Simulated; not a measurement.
Level of theory: DFT PBE, scalar-relativistic, plane waves, PAW. Settings: cutoff 420 eV, Γ-centred meshes spaced at most about 0.3 Å⁻¹, and about 0.25 Å⁻¹ or finer for metals (2π included), Gaussian smearing. No spin polarisation.

All energies are static (0 K, no zero-point motion).

Two relaxed structures of Cu3SbSe4:

A.

```cif
data_structure
_symmetry_space_group_name_H-M 'P-3m1'
_symmetry_Int_Tables_number 164
_cell_length_a 3.8851
_cell_length_b 3.8851
_cell_length_c 11.9925
_cell_angle_alpha 90.000
_cell_angle_beta 90.000
_cell_angle_gamma 120.000
_cell_volume 156.76
loop_
_atom_site_label
_atom_site_type_symbol
_atom_site_symmetry_multiplicity
_atom_site_Wyckoff_symbol
_atom_site_fract_x
_atom_site_fract_y
_atom_site_fract_z
_atom_site_occupancy
Cu1 Cu 1 b 0.00000 0.00000 0.50000 1
Cu2 Cu 2 c 0.00000 0.00000 0.28266 1
Sb1 Sb 1 a 0.00000 0.00000 0.00000 1
Se1 Se 2 d 0.33333 0.66667 0.84398 1
Se2 Se 2 d 0.33333 0.66667 0.38614 1
```

B.

```cif
data_structure
_symmetry_space_group_name_H-M 'I-42m'
_symmetry_Int_Tables_number 121
_cell_length_a 5.7277
_cell_length_b 5.7277
_cell_length_c 11.4048
_cell_angle_alpha 90.000
_cell_angle_beta 90.000
_cell_angle_gamma 90.000
_cell_volume 374.15
loop_
_atom_site_label
_atom_site_type_symbol
_atom_site_symmetry_multiplicity
_atom_site_Wyckoff_symbol
_atom_site_fract_x
_atom_site_fract_y
_atom_site_fract_z
_atom_site_occupancy
Cu1 Cu 2 b 0.50000 0.50000 0.00000 1
Cu2 Cu 4 d 0.00000 0.50000 0.25000 1
Sb1 Sb 2 a 0.00000 0.00000 0.00000 1
Se1 Se 8 i 0.23170 0.23170 0.36555 1
```

Problem. Which would you expect to be lower, and how large is the difference?

Solution. B is lower, by 121 meV/atom. A has Cu and Sb ordered on nickel arsenide sites, space group P-3m1 (No. 164), 19.6 Å³/atom and no gap on its mesh; B has Cu and Sb ordered on zinc blende sites, space group I-42m (No. 121), 23.4 Å³/atom and no gap. Counting Se atoms around Cu and Sb (those within 1.25 times the shortest such distance or 1.15 times the sum of covalent radii), A has Cu 6, Sb 6 and B has Cu 4, Sb 4. The lower one is the more open, so pressure narrows the difference. Origin: A, invented; B, reached from a cell as deposited in COD, among other starts.

These runs have no spin–orbit coupling, which can matter for Sb. The zero gap of P-3m1, I-42m may come from the functional, which often closes small gaps. No Hubbard U is applied to the 3d shell of Cu. Cells relaxed within their symmetry can be saddle points.
